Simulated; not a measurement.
# Sensitivity of the gradients in Li3As to the input

Cell: a structure deposited in the COD, ions relaxed with PBE at fixed cell.

Space group P6_3/mmc (No. 194); a = 4.3870, c = 7.8100 Å, γ = 120.00°.

```csv
site,Wyckoff,site symmetry,x,y,z
Li1,2b,-6m2,0.0000,0.0000,0.2500
Li3,4f,3m.,0.3333,0.6667,0.5847
As,2c,-6m2,0.3333,0.6667,0.2500
```

One atom of each set is listed.

Reference run. The numbers come from a DFT calculation (PBE, plane waves and PAW, scalar-relativistic, 420 eV cutoff, Γ-centred 7×7×4 k-points, Fermi–Dirac smearing 0.02 eV).

Question: The input is changed as follows: `basis.ecutwfc`: not typed → 30; `scf.max_iter`: not typed → 100. What happens to V_zz (10²¹ V/m²) and η?

Answer: 

```csv
site,V_zz reference,η reference,V_zz changed,η changed
Li1,0.26,0.00,-0.47,0.00
Li3,-0.066,0.00,-0.50,0.00
As,2.51,0.00,4.48,0.00
```

The largest change of V_zz is on As, from 2.51 to 4.48. In per cent, |V_zz| changes by +78 on As (all sites that start above 2). V_zz changes sign on Li1 (same axis). At these positions, which the reference run relaxed to, the changed run has forces up to 1.9 eV/Å, so its atoms aren't at their own equilibrium. Its pressure is -1485 GPa, against 0 GPa in the reference run. The gap closes in the changed run, so its gradients also hang on the k-mesh and the smearing. New warnings: cutoff below recommended. The changed input holds a cutoff far too low, so its numbers aren't properties of the crystal.

On the reference run: With these PAW files V_zz is typically within 2 to 3 % of all-electron values, but misses above 10 % occur on Li. With a gap of 0.9 eV on this mesh, small gradients can still move by 0.1 × 10²¹ V/m² or more as the k-mesh gets denser.

Time and hardware: of two timed runs behind this (inputs of 8 atoms), the shorter needed 1.1 s of wall time and the longer 8.4 s, on one thread of Intel Xeon 6975P-C (Granite Rapids). Launch command: `dft run input.yaml --threads 1 --pin off --max-ram 2560MiB --backend cpu --events-out ev --progress --plain --runs-dir out`. The hosts were shared with other jobs. The program was a development build.
